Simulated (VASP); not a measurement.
TiSe2: density of states with B3LYP+D2

Crystal: TiSe2.

```
CELL_PARAMETERS angstrom
3.53600 0.00000 0.00000
-1.76800 3.06227 0.00000
0.00000 0.00000 6.00400
ATOMIC_POSITIONS crystal
Se 0.66667 0.33333 0.74480
Se 0.33333 0.66667 0.25520
Ti 0.00000 0.00000 0.00000
```

```yaml
Program: VASP 6.6.1
Task: density of states
Functional: B3LYP
Dispersion: D2
Potentials_or_basis: VASP PAW PBE potentials, release 64 (Se, Ti_sv)
Cutoff: 520 eV
k_mesh: 5 × 5 × 3
Occupations: tetrahedron
Spin: no spin polarisation
Grid_for_exact_exchange_PRECFOCK: Normal
Exchange_at_q_=_0: default
Further_INCAR_settings: ALGO = Normal; EDIFF = 1e-06; NBANDS = 19
```

* Pressure: 2.8 GPa
* Largest force: 0.252 eV/Å
* Band gap on the k mesh: 0.42 eV, indirect (least direct gap 0.89 eV)
* Valence electrons inside the program's atomic spheres: Se 3.96; Ti 10.10
* Dispersion energy per atom: -0.365 eV

Forces on the atoms (eV/Å):
```
Se   0.000  0.000  0.252
Se   0.000  0.000 -0.252
Ti   0.000  0.000  0.000
```

Stress tensor (GPa, compression positive):
```
3.54 0.00 0.00
0.00 3.54 0.00
0.00 0.00 1.38
```

Levels at points of the mesh, in eV from the valence-band top:
| k point | band 8 | band 9 | band 10 | band 11 | band 12 | band 13 | band 14 | band 15 | band 16 | band 17 |
| --- | --- | --- | --- | --- | --- | --- | --- | --- | --- | --- |
| (0.00, 0.00, 0.00) | -3.29 | -3.29 | -0.33 | 0.00 | 0.00 | 0.89 | 0.89 | 1.25 | 3.80 | 3.80 |

States per cell in windows of 1 eV (zero at the valence-band top; states under -8 eV left out):
```
from (eV)  total  Ti3_d  Se1_p  Se2_p  Ti3_p  Ti3_s  Se1_d
     -8.0   0.00   0.00   0.00   0.00   0.00   0.00   0.00
     -7.0   0.01   0.00   0.00   0.00   0.00   0.00   0.00
     -6.0   2.59   0.20   0.46   0.46   0.04   0.10   0.00
     -5.0   1.63   0.20   0.30   0.30   0.03   0.03   0.00
     -4.0   3.94   0.86   0.75   0.75   0.06   0.03   0.01
     -3.0   2.37   0.28   0.54   0.54   0.06   0.01   0.01
     -2.0   1.31   0.13   0.33   0.33   0.04   0.00   0.00
     -1.0   0.27   0.02   0.07   0.07   0.01   0.00   0.00
      0.0   1.03   0.71   0.03   0.03   0.00   0.01   0.01
      1.0   2.51   1.79   0.11   0.11   0.01   0.01   0.01
      2.0   2.64   2.01   0.10   0.10   0.01   0.02   0.01
      3.0   3.42   1.96   0.35   0.35   0.01   0.01   0.03
      4.0   0.43   0.25   0.05   0.05   0.00   0.00   0.00
      5.0   0.00   0.00   0.00   0.00   0.00   0.00   0.00
      6.0   0.31   0.01   0.01   0.01   0.01   0.02   0.02
      7.0   1.63   0.06   0.04   0.04   0.08   0.11   0.09
```

Run time: 24 min on 1 thread of Intel(R) Xeon(R) Platinum 8488C (Sapphire Rapids), with other jobs on the host, peak memory 0.2 GiB.

Caveat: the PAW data sets were made with another functional, which shifts forces and pressure a little; an odd mesh through Γ misses points on the zone boundary, where band edges often lie.
